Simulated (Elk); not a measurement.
**Ge: single point with PBE**

Crystal: Ge.

```
CELL_PARAMETERS angstrom
-2.49590 2.65086 1.43695
2.49590 -2.65086 1.43695
2.49590 2.65086 -1.43695
ATOMIC_POSITIONS crystal
Ge 0.31406 0.06406 0.25000
Ge 0.68594 0.93594 0.75000
```

This isn't the form of Ge at room conditions, which is diamond.

```json
{
 "Program": "Elk 11.2.3 (patched build)",
 "Task": "single point",
 "Functional": "PBE",
 "Potentials or basis": "APW+lo",
 "rgkmax": "8",
 "k mesh": "11 × 11 × 11",
 "Occupations": "fermi-dirac, width 0.05 eV",
 "Spin": "no spin polarisation"
}
```

```
Largest force                        : 0.050 eV/Å
Band gap on the k mesh               : none (metal or under the smearing width)
Density of states at the Fermi level : 0.76 states/eV per cell
```

Forces on the atoms (eV/Å):
```
Ge   0.000  0.000  0.050
Ge   0.000  0.000 -0.050
```

Levels at points of the mesh, in eV from the Fermi level:
```tsv
k point	band 11	band 12	band 13	band 14	band 15	band 16	band 17	band 18
(0.00, 0.00, 0.00)	-13.12	-3.84	-2.37	-1.92	3.44	6.96	7.17	7.90
```

Wall time 100 s on 2 threads of Arm Neoverse V2, on a shared host, peak memory 0.14 GiB.

Caveat: forces at this basis size can be off by some per cent; some core charge leaks from the spheres.
